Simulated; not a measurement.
Input and command of a plane-wave DFT calculation:

```yaml
crystal:
  lattice:
    - [4.5106430786, 0.0, 0.0]
    - [-2.2553215393, 3.9063314935, 0.0]
    - [0.0, 0.0, 8.91438591]
  atoms:
    - { symbol: Sr, position: [0.0, 0.0, 0.0] }
    - { symbol: Sr, position: [0.0, 0.0, 0.5] }
    - { symbol: Cu, position: [0.33333333, 0.66666667, 0.75] }
    - { symbol: Cu, position: [0.66666667, 0.33333333, 0.25] }
    - { symbol: Sb, position: [0.33333333, 0.66666667, 0.25] }
    - { symbol: Sb, position: [0.66666667, 0.33333333, 0.75] }
basis:
  ecutwfc: 420
kpoints:
  mp_grid: { grid: [6, 6, 2] }
hamiltonian:
  xc: pbesol
scf:
  occupations: { method: gaussian, width: 0.1 }
output:
  forces: true
  stress: true
  eigenvalues: true
```

```bash
dft run input.yaml --threads 2 --pin off --max-ram 7168MiB --backend cpu --events-out ev --progress --plain --runs-dir out
```

Processor: Intel(R) Xeon(R) 6975P-C (Granite Rapids), 2 threads, on a host shared with other jobs.

Q: How long does it run, and how much memory does it take?

A: About 2.1 s on 2 threads of Intel(R) Xeon(R) 6975P-C (Granite Rapids) (shared host), peak memory 0.54 GiB. It solves 53 bands at 14 k points (the mesh reduced by the symmetry that the task leaves, which can be less than the crystal's) with about 3071 plane waves, in 8 SCF iterations.
